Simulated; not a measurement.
The calculation used DFT PBE, scalar-relativistic, plane waves, PAW, and for the lanthanide a 4f-in-core norm-conserving potential. Cutoff 690 eV, Γ-centred meshes of about 0.25 Å⁻¹ or finer for metals and 0.3 Å⁻¹ for insulators (2π included), Gaussian smearing. No spin polarisation.

A is a structure of TmPt2 on record, a cell as deposited in COD. B is the lowest cell that a search over 27 trial structures found without seeing A, relaxed at this level.

A. Space group Fd-3m (No. 227), cubic, a = 7.556 Å. Around Tm lie 12 Pt at 3.13 Å and 4 Tm at 3.27 Å; Pt has 6 Pt at 2.67 Å and 6 Tm at 3.13 Å.

B. Space group Fd-3m (No. 227), cubic, a = 7.637 Å. Around Tm lie 12 Pt at 3.17 Å and 4 Tm at 3.31 Å; Pt is surrounded by 6 Pt at 2.70 Å and 6 Tm at 3.17 Å.

Problem. Relax A in the same way. Is it the structure of B, and which is lower?

Solution. A relaxes into the same structure; its volume changes by 3.2 % to 18.56 Å³/atom. The two are level, and the search found it.

Spin–orbit coupling, which can matter for Pt, is left out. Some types were kept out of the candidates beforehand, so the set may lack a known form.

The lanthanide is trivalent by construction, without f bands, f moments or other valences.

Cost: 3 of the runs behind this (PBE cell relaxation; inputs of 6 atoms) took 66 to 68 s of wall time each, on one thread of Arm Neoverse V2. Launch command: `dft run input.yaml --threads 1 --pin off --max-ram 2816MiB --backend cpu --events-out ev --progress --plain --runs-dir out`. The hosts were shared, and the program was a development build.
